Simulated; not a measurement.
Runs of the program on EuGe3Rh. It takes space group I4mm (No. 107, tetragonal). Conventional cell: a = 4.410 Å, b = 4.410 Å, c = 10.070 Å, α = 90.00°, β = 90.00°, γ = 90.00°. Eu (site symmetry 4mm) is surrounded by 12 Ge at 3.23 to 3.41 Å and 5 Rh at 3.48 to 3.49 Å. Rh (site symmetry 4mm) has 5 Ge at 2.39 to 2.44 Å as nearest neighbours. Ge (site symmetry 4mm) is surrounded by 1 Rh at 2.39 Å and 4 Ge at 2.72 Å. Ge (site symmetry 2mm) is surrounded by 2 Rh at 2.44 Å and 2 Ge at 2.72 Å. The cell is a database's computed one.

```tsv
task	level	cell	points for each segment of the path	pressure (GPa)	moment (μB)	relaxed volume (Å³/atom)	largest force (eV/Å)
relaxation of cell and atoms	BLYP	relaxed	-	0.0	6.80	21.39	-
relaxation of cell and atoms	BLYP+D4	relaxed	-	0.0	6.75	19.84	0.01
relaxation of cell and atoms	revPBE+D3(BJ)	relaxed	-	0.0	(c)	18.95	-
relaxation of cell and atoms	BLYP+D3(BJ)	relaxed	-	0.0	6.74	(b)	-
band structure	LDA	as given	14	-5.5	(a)	-	0.20
```

Alike in all rows: potentials or basis built-in PAW; spin collinear, ferromagnetic start; k mesh 9 × 9 × 9; cutoff (eV) 420; smearing fermi-dirac 0.05 eV.

Task: Estimate the missing entries.

Result: (a) 6.72; (b) 19.47; (c) 6.71.

Caveats: without U or exact exchange the f levels are misplaced, which can close gaps and shift moments and volumes; the PAW data sets come from PBE, with cores solved anew for the run's functional, which leaves a small shift of forces and pressure; the plane-wave basis is chosen anew once the cell has moved, so the energies of steps on either side of that aren't comparable (some runs).

Runs at the PBE level aren't shown here.

Wall time of the runs with 5 atoms in the input: BLYP cell relaxation, 78 s; revPBE+D3(BJ) cell relaxation, 83 s; LDA band structure, 95 s; BLYP+D4 cell relaxation, 95 s; BLYP+D3(BJ) cell relaxation, 1.7 min. They ran on 2 threads of various AMD EPYC and Intel Xeon processors. The times give a sense of scale, and aren't a controlled comparison. The hosts were shared, so the times are rough. The program was a development build.
